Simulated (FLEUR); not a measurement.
# GeSe (Fm-3m) in FLEUR: notebook

Runs on GeSe. Level: PBE. Tasks: equation of state.

Program: FLEUR MaX-R8.1 (later development tree). These are calculated values, not measurements. Logs are shortened: lines on timing, memory, paths and dates and some standing lists are left out, and cuts for length are marked.

**1. Starting point**

The structure is cubic, space group Fm-3m (No. 225). The conventional cell has a = 5.617 Å, b = 5.617 Å, c = 5.617 Å, α = 90.00°, β = 90.00°, γ = 90.00°. Se (site symmetry m-3m) has 6 Ge at 2.81 Å as nearest neighbours. Ge (site symmetry m-3m) has 6 Se at 2.81 Å as nearest neighbours.

Measurements of this composition are mostly on another form, of space group No. 62.

**2. Equation of state, PBE, 20.82 Å³/atom (volume scaled by 0.94)**

The input, inp.xml:

```xml
<?xml version="1.0" encoding="UTF-8" standalone="no"?>
<fleurInput fleurInputVersion="0.39">
   <comment>
      GeSe                                                                                                
   </comment>
   <calculationSetup>
      <cutoffs Kmax="3.8" Gmax="11.8" GmaxXC="11.8" numbands="0"/>
      <scfLoop itmax="60" minDistance="0.00001" maxIterBroyd="15" imix="Anderson" alpha="0.05" precondParam="0.0" spinf="2.0" sdNocoIR="T"/>
      <coreElectrons ctail="T" frcor="F" kcrel="0" coretail_lmax="0"/>
      <xcFunctional name="pbe" relativisticCorrections="F"/>
      <magnetism jspins="1"/>
      <soc l_soc="F" theta="0.0" phi="0.0" spav="F"/>
      <expertModes spex="0" secvar="F"/>
      <geometryOptimization l_f="F" forcealpha="1.0" forcemix="BFGS" epsdisp="0.0005" epsforce="0.0002"/>
      <ldaU l_linMix="F" mixParam="0.05" spinf="1.0"/>
   </calculationSetup>
   <cell>
      <bzIntegration valenceElectrons="38.0" mode="hist" fermiSmearingEnergy="0.00183747">
         <kPointListSelection listName="default-1"/>
         <!-- k-points included here -->
         <xi:include xmlns:xi="http://www.w3.org/2001/XInclude" href="kpts.xml"> </xi:include>
      </bzIntegration>
      <!-- symmetry operations included here -->
      <xi:include xmlns:xi="http://www.w3.org/2001/XInclude" href="sym.xml"> </xi:include>
      <bulkLattice scale="0.9795861087">
         <bravaisMatrix>
            <row-1>    0.0000000000000000     5.3072082419598008     5.3072082419598008</row-1>
            <row-2>    5.3072082419598008     0.0000000000000000     5.3072082419598008</row-2>
            <row-3>    5.3072082419598008     5.3072082419598008     0.0000000000000000</row-3>
         </bravaisMatrix>
      </bulkLattice>
   </cell>
   <atomSpecies>
      <species name="Selenium (Se)" element="Se" atomicNumber="34">
         <mtSphere radius="2.38" gridPoints="813" logIncrement="0.015"/>
         <atomicCutoffs lmax="10" lnonsphr="8"/>
         <electronConfig flipSpins="F">
            <coreConfig>(1s1/2) (2s1/2) (2p1/2) (2p3/2) (3s1/2) (3p1/2) (3p3/2)</coreConfig>
            <valenceConfig>(3d3/2) (3d5/2) (4s1/2) (4p1/2) (4p3/2)</valenceConfig>
            <stateOccupation state="(4p1/2)" spinUp="0.666667" spinDown="0.666667"/>
            <stateOccupation state="(4p3/2)" spinUp="1.333333" spinDown="1.333333"/>
         </electronConfig>
         <energyParameters s="4" p="4" d="4" f="4"/>
         <lo type="SCLO" l="2" n="3" eDeriv="0"/>
         <lo type="SCLO" l="0" n="4" eDeriv="2"/>
         <lo type="SCLO" l="1" n="4" eDeriv="2"/>
         <lo type="SCLO" l="3" n="4" eDeriv="2"/>
      </species>
      <species name="Germanium (Ge)" element="Ge" atomicNumber="32">
         <mtSphere radius="2.38" gridPoints="813" logIncrement="0.015"/>
         <atomicCutoffs lmax="10" lnonsphr="8"/>
         <electronConfig flipSpins="F">
            <coreConfig>(1s1/2) (2s1/2) (2p1/2) (2p3/2)</coreConfig>
            <valenceConfig>(3s1/2) (3p1/2) (3p3/2) (4s1/2) (3d3/2) (3d5/2) (4p1/2) (4p3/2)</valenceConfig>
            <stateOccupation state="(4p1/2)" spinUp="0.333333" spinDown="0.333333"/>
            <stateOccupation state="(4p3/2)" spinUp="0.666667" spinDown="0.666667"/>
         </electronConfig>
         <energyParameters s="4" p="4" d="3" f="4"/>
         <lo type="SCLO" l="0" n="3" eDeriv="0"/>
         <lo type="SCLO" l="1" n="3" eDeriv="0"/>
         <lo type="SCLO" l="1" n="3" eDeriv="1"/>
         <lo type="HELO" l="2" n="4" eDeriv="0"/>
         <lo type="HELO" l="2" n="4" eDeriv="1"/>
         <lo type="SCLO" l="3" n="4" eDeriv="2"/>
      </species>
   </atomSpecies>
   <atomGroups>
      <atomGroup species="Selenium (Se)">
         <relPos label="                   1">1.000/2.000 1.000/2.000 1.000/2.000</relPos>
         <force calculate="T" relaxXYZ="TTT"/>
      </atomGroup>
      <atomGroup species="Germanium (Ge)">
         <relPos label="                   2">.0000000000 .0000000000 .0000000000</relPos>
         <force calculate="T" relaxXYZ="TTT"/>
      </atomGroup>
   </atomGroups>
   <output dos="F" band="F" slice="F">
      <checks vchk="F" cdinf="F"/>
      <bandDOS minEnergy="-.5*Htr" maxEnergy="0.5*Htr" sigma="0.015" storeEVData="T"/>
      <vacuumDOS vacdos="F" integ="F" star="F" nstars="0" locx1="0.0" locy1="0.0" locx2="0.0" locy2="0.0" nstm="0" tworkf="0.0"/>
      <unfoldingBand unfoldBand="F" supercellX="1" supercellY="1" supercellZ="1"/>
      <plotting iplot="0" polar="F">
         <plot TwoD="T" vec1="  1.0  0.0  0.0" vec2="  0.0  1.0  0.0" vec3="  0.0  0.0  1.0" zero="  0.0  0.0  0.0" file="plot"/>
      </plotting>
      <chargeDensitySlicing numkpt="0" minEigenval="0.0" maxEigenval="0.0" nnne="0" pallst="F"/>
      <specialOutput eonly="F"/>
      <moessbauerParams electricFieldGradient="T" isomerShift="T" coreHyperfine="T" valenceHyperfine="T"/>
      <magneticCircularDichroism mcd="F" energyLo="-10.0" energyUp="0.0"/>
   </output>
  <!-- We include the file relax.xml here to enable relaxations (see documentation) -->
  <xi:include xmlns:xi="http://www.w3.org/2001/XInclude" href="relax.xml"> <xi:fallback/> </xi:include>
</fleurInput>
```

Potentials or basis: all-electron, FLAPW.

Run with:

```
$ inpgen -f crystal.txt -profile fastHighL
$ # inp.xml edited to the form shown
$ fleur_MPI
```

Standard output:

```text
Welcome to FLEUR        (www.flapw.de)
      MaX-Release 8.1          (www.max-centre.eu)

 ========== k-point set info ==========
 Selected k-point list: default-1
 k-point list type: mesh
 8 x 8 x 8
 Number of k points: 29

 ------------Calculation Setup---------------------------
 Number of MPI-tasks      :            1
 Number of PE/node        :            1
 Number of OMP-threads    :            1
 Most efficient MPI parallelization for:
           1          29
 Additional eigenvalue parallelization possible
 Number of basis functions:          357
 Approximate size of matrices (H+S) per k-point:         0.002 GB
 --------------------------------------------------------
 Iteration:     1   Distance:       4.11734819 me/bohr^3
 Iteration:     2   Distance:       3.74205652 me/bohr^3
 Iteration:     3   Distance:       1.89234777 me/bohr^3
 Iteration:     4   Distance:       0.74440338 me/bohr^3
 Iteration:     5   Distance:       0.62496279 me/bohr^3
 Iteration:     6   Distance:       0.09170773 me/bohr^3
 Iteration:     7   Distance:       0.07508235 me/bohr^3
 Iteration:     8   Distance:       0.03042090 me/bohr^3
 Iteration:     9   Distance:       0.00334811 me/bohr^3
 Iteration:    10   Distance:       0.00385571 me/bohr^3
 Iteration:    11   Distance:       0.00040817 me/bohr^3
 Iteration:    12   Distance:       0.00020542 me/bohr^3
 Iteration:    13   Distance:       0.00002248 me/bohr^3
 Iteration:    14   Distance:       0.00000602 me/bohr^3

 ********************************************************************
 Run finished successfully
 Stop message:
   all done
 ********************************************************************
```

out.xml (last iteration):

```text
<iteration numberForCurrentRun="   14" overallNumber="   14">
         <energyParameters units="Htr">
            <atomicEP atomType="1" spin="1" branch="4s" branchLowest="-7.38" branchHighest="0.26" value="-0.2303003197"/>
            <atomicEP atomType="1" spin="1" branch="4p" branchLowest="-5.16" branchHighest="0.92" value="0.1130914926"/>
            <atomicEP atomType="1" spin="1" branch="4d" branchLowest="-1.49" branchHighest="2.07" value="0.3858205258"/>
            <atomicEP atomType="1" spin="1" branch="4f" branchLowest="-9.99" branchHighest="2.99" value="0.5534612727"/>
            <loAtomicEP atomType="1" spin="1" branch="3d" branchLowest="-9.99" branchHighest="-1.49" value="-1.4913081240"/>
            <loAtomicEP atomType="1" spin="1" branch="4s" branchLowest="-7.38" branchHighest="0.26" value="-0.2303003197"/>
            <loAtomicEP atomType="1" spin="1" branch="4p" branchLowest="-5.16" branchHighest="0.92" value="0.1100095705"/>
            <loAtomicEP atomType="1" spin="1" branch="4f" branchLowest="-9.99" branchHighest="2.99" value="0.5534636845"/>
            <atomicEP atomType="2" spin="1" branch="4s" branchLowest="-5.76" branchHighest="0.67" value="-0.0588516714"/>
            <atomicEP atomType="2" spin="1" branch="4p" branchLowest="-3.82" branchHighest="1.29" value="0.1839160271"/>
            <atomicEP atomType="2" spin="1" branch="3d" branchLowest="-9.99" branchHighest="-0.63" value="-0.6401358744"/>
            <atomicEP atomType="2" spin="1" branch="4f" branchLowest="-9.99" branchHighest="3.14" value="0.5638826243"/>
            <loAtomicEP atomType="2" spin="1" branch="3s" branchLowest="-49.97" branchHighest="-5.76" value="-5.7610322460"/>
            <loAtomicEP atomType="2" spin="1" branch="3p" branchLowest="-43.60" branchHighest="-3.82" value="-3.8201472333"/>
            <loAtomicEP atomType="2" spin="1" branch="3p" branchLowest="-43.60" branchHighest="-3.82" value="-3.8201472333"/>
            <heloAtomicEP atomType="2" spin="1" branch="4d" branchLowest="1.82" branchHighest="1.82" value="1.8182389740"/>
            <heloAtomicEP atomType="2" spin="1" branch="4d" branchLowest="1.82" branchHighest="1.82" value="1.8182389740"/>
            <loAtomicEP atomType="2" spin="1" branch="4f" branchLowest="-9.99" branchHighest="3.14" value="0.5638850619"/>
         </energyParameters>
         <eigenvalues>
            <eigenvaluesAt spin="1" ikpt="1" k_x="0.00000000" k_y="0.00000000" k_z="0.00000000">
                      -5.7610319833       -3.8180585963       -3.8180585963       -3.8180585963       -1.4933722013
                      -1.4933722013       -1.4932969332       -1.4932969332       -1.4932969332       -0.6486395620
                      -0.6486395620       -0.6485192719       -0.6485192719       -0.6485192719       -0.2901121728
                       0.0865154088        0.1855786660        0.1855786660        0.1855786660        0.4349926636
                       0.4349926636        0.4349926636        0.4929548936        0.4929548936        0.4929548936
                       0.5861056391        0.5861056391        0.6192191041        0.6544535655        1.2088773054
            </eigenvaluesAt>
            <eigenvaluesAt spin="1" ikpt="2" k_x="0.00000000" k_y="0.00000000" k_z="0.12500000">
                      -5.7610320137       -3.8180588479       -3.8180588479       -3.8180588418       -1.4933781547
                      -1.4933781547       -1.4933006183       -1.4933006183       -1.4932998303       -0.6486660834
                      -0.6486660834       -0.6485169289       -0.6484973661       -0.6484973661       -0.2839079929
                       0.0520597523        0.1858121204        0.1858121204        0.2090679548        0.4017911118
                       0.4017911118        0.4053455816        0.4946761135        0.5092767985        0.5092767985
                       0.6338499573        0.6338499573        0.6678990063        0.6901744348        1.0872287372
            </eigenvaluesAt>
[... 24 lines left out ...]
            </mtCharges>
            <spinDependentCharge spin="1" total="38.0000000" interstitial="3.2743886" mtSpheres="34.7256114"/>
            <totalCharge value="38.0000000000"/>
         </valenceDensity>
         <coreStates atomType="     1" atomicNumber=" 34" spin="1" kinEnergy="   2279.9021878456" eigValSum="  -1389.6387948621" lostElectrons=" 0.000067">
            <state n="1" l="0" j="0.5" energy="-458.9420926767" weight="1.0000000000"/>
            <state n="2" l="0" j="0.5" energy="-58.5752083785" weight="1.0000000000"/>
            <state n="2" l="1" j="0.5" energy="-52.4989046231" weight="1.0000000000"/>
            <state n="2" l="1" j="1.5" energy="-50.9642300956" weight="2.0000000000"/>
            <state n="3" l="0" j="0.5" energy="-7.3847509203" weight="1.0000000000"/>
            <state n="3" l="1" j="0.5" energy="-5.3071316548" weight="1.0000000000"/>
            <state n="3" l="1" j="1.5" energy="-5.0914244933" weight="2.0000000000"/>
         </coreStates>
         <coreStates atomType="     2" atomicNumber=" 32" spin="1" kinEnergy="   1818.6272618233" eigValSum="  -1166.1937540145" lostElectrons=" 0.000000">
            <state n="1" l="0" j="0.5" energy="-402.2799251710" weight="1.0000000000"/>
            <state n="2" l="0" j="0.5" energy="-49.9670607788" weight="1.0000000000"/>
            <state n="2" l="1" j="0.5" energy="-44.3975968906" weight="1.0000000000"/>
            <state n="2" l="1" j="1.5" energy="-43.2261470834" weight="2.0000000000"/>
         </coreStates>
         <allElectronCharges>
            <spinDependentCharge spin="1" total="66.0000000" interstitial="3.2744552" mtSpheres="62.7255448"/>
            <totalCharge value="65.9999999972"/>
         </allElectronCharges>
         <moessbauerParams unitsHFF="kG" unitsIS="e/bohr^3" unitsEFG="Htr/bohr^2">
            <coreIsomerShift atomType="1" isTotal="39978.05706">
               <shell n="1" l="0" isomerShift="35696.04866"/>
               <shell n="2" l="0" isomerShift="3660.62815"/>
               <shell n="2" l="1" isomerShift="36.86605"/>
               <shell n="3" l="0" isomerShift="578.63403"/>
               <shell n="3" l="1" isomerShift="5.88016"/>
            </coreIsomerShift>
            <coreIsomerShift atomType="2" isTotal="31457.15459">
               <shell n="1" l="0" isomerShift="28559.16114"/>
               <shell n="2" l="0" isomerShift="2872.75820"/>
               <shell n="2" l="1" isomerShift="25.23525"/>
            </coreIsomerShift>
            <isomerShift atomType="1" nucleusRadius="0.0001013" averageDensity="40034.70211"/>
            <isomerShift atomType="2" nucleusRadius="0.0000986" averageDensity="31933.29919"/>
            <electricFieldGradient atomType="1" VXX="0.00000" VYY="0.00000" VZZ="0.00000" asymParam="0.00000">
            </electricFieldGradient>
            <electricFieldGradient atomType="2" VXX="0.00000" VYY="0.00000" VZZ="0.00000" asymParam="0.00000">
            </electricFieldGradient>
         </moessbauerParams>
         <totalEnergy                                    value="    -4529.3347950664" units="Htr">
            <sumOfEigenvalues                            value="    -2611.2916694909">
               <coreElectrons value="-2555.8325488766"/>
               <valenceElectrons value="-55.4591206143"/>
            </sumOfEigenvalues>
            <densityCoulombPotentialIntegral value="-7024.5426397590"/>
            <densityEffectivePotentialIntegral value="-7242.8705274300"/>
            <chargeDenXCDenIntegral value="-167.8032935566"/>
            <FockExchangeEnergyValence value="0.0000000000"/>
            <FockExchangeEnergyCore value="0.0000000000"/>
            <atomTypeDependentContributions atomType="1">
               <electronNucleiInteractionDifferentMTs value="2926.3813931569"/>
               <MadelungTerm value="-15.1834103284"/>
            </atomTypeDependentContributions>
            <atomTypeDependentContributions atomType="2">
               <electronNucleiInteractionDifferentMTs value="2524.3513119211"/>
               <MadelungTerm value="-14.9229241630"/>
            </atomTypeDependentContributions>
            <tkbTimesEntropy value="0.0000075114"/>
            <freeEnergy value="-4529.3348025777"/>
            <extrapolationTo0K value="-4529.3347988220"/>
         </totalEnergy>
         <densityConvergence units="me/bohr^3">
            <chargeDensity spin="1" distance="0.0000060214"/>
         </densityConvergence>
      </iteration>
```

It took 20 s on 1 thread of Arm Neoverse V2, shared host; peak memory 0.07 GiB.

Results:

```
Free energy                                           : -123249.4788 eV
Band gap on the k mesh                                : 0.36 eV, direct
Valence electrons inside the program's atomic spheres : Se 14.44; Ge 20.28 (radii Se 2.38, Ge 2.38 bohr)
```

(Part 1 of 2 ends here.)
